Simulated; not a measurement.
The system is PtPb.

```
CELL_PARAMETERS angstrom
4.26000 0.00000 0.00000
-2.13000 3.68927 0.00000
0.00000 0.00000 5.47000
ATOMIC_POSITIONS crystal
Pb 0.00000 0.00000 0.50000
Pb 0.00000 0.00000 0.00000
Pt 0.66667 0.33333 0.75000
Pt 0.33333 0.66667 0.25000
```

| Property | Result |
| --- | --- |
| Program | unnamed code |
| Task | single point |
| Functional | PBE |
| Potentials or basis | built-in PAW |
| Cutoff | 420 eV (not typed: the program's choice for these potentials) |
| k mesh | 7 × 7 × 5 |
| Occupations | fermi-dirac, width 0.05 eV |
| Spin | no spin polarisation |

On this cell: pressure 14.7 GPa; largest force under 0.003 eV/Å; band gap on the k mesh none (metal or under the smearing width).

The same run follows on a disturbed copy (atoms moved at random, drawn with an rms of 0.05 Å):

```
Pb Pt
1.0
     4.26000    0.00000    0.00000
    -2.13000    3.68927    0.00000
     0.00000    0.00000    5.47000
Pb Pt
2 2
Direct
  0.00756 0.99600 0.49726
  0.98439 0.99055 0.99950
  0.66506 0.32909 0.74922
  0.32675 0.66203 0.24922
```

What changes?

The energy (extrapolated to zero smearing) moves by +1.5 meV/atom; pressure 14.8 GPa; largest force 0.306 eV/Å; band gap on the k mesh none (metal or under the smearing width).

Forces in eV/Å, atoms in the order of the input:
```
Pb  -0.102  0.046  0.285
Pb   0.034  0.059 -0.239
Pt  -0.023 -0.037 -0.020
Pt   0.091 -0.068 -0.026
```

Stress tensor (GPa, compression positive):
```
 6.18 -0.32 -0.02
-0.32  6.12  0.04
-0.02  0.04 32.22
```

Time and hardware: of two timed runs behind this (PBE single point; inputs of 4 atoms), the shorter took 1.8 s of wall time and the longer 17 s, on 2 threads of AMD EPYC 7B13 (Zen 3). Launch command: `dft run input.yaml --threads 2 --pin off --max-ram 5120MiB --backend cpu --events-out ev --progress --plain --runs-dir out`. The hosts were shared with other jobs. The program was a development build.
